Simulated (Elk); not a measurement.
MnS:

```
Mn S
1.0
     0.00000    2.60450    2.60450
     2.60450    0.00000    2.60450
     2.60450    2.60450    0.00000
Mn S
1 1
Direct
  0.00000 0.00000 0.00000
  0.50000 0.50000 0.50000
```

Base run:

| Item | Value |
| --- | --- |
| Program | Elk 11.2.3 (patched build) |
| Functional | PBE |
| Potentials or basis | APW+lo |
| rgkmax | 8 |
| k mesh | 9 × 9 × 9 |
| Occupations | fermi-dirac, width 0.05 eV |
| Spin | collinear spin, ferromagnetic start |
| Seed fields in the spheres | [4.0, 0.0] a.u. |

Its results: net moment 4.71 μB per cell; site moments Mn +4.30; S +0.14 μB.

Q: The run is repeated on the same cell with these changes: functional from PBE to TB-mBJ. What comes out?

A: Net moment -4.98 μB per cell; site moments Mn -4.53; S -0.23 μB.

Caveats: no other magnetic states were tried; a cell with one magnetic atom can't hold antiferromagnetic order, which such compounds often take; this is a model potential without an energy functional, so only levels have meaning (some runs); the moments came out against the seed fields (some runs); their overall sign has no meaning (some runs).

Wall-clock times with 2 atoms in the input: PBE band structure, 18 s; TB-mBJ band structure, 92 s. They ran on 4 threads of AMD EPYC 9R45 (Zen 5). Launch command: `OMP_NUM_THREADS=4 elk`. The times give a sense of scale, and aren't a controlled comparison. The hosts were shared, so the times are rough.
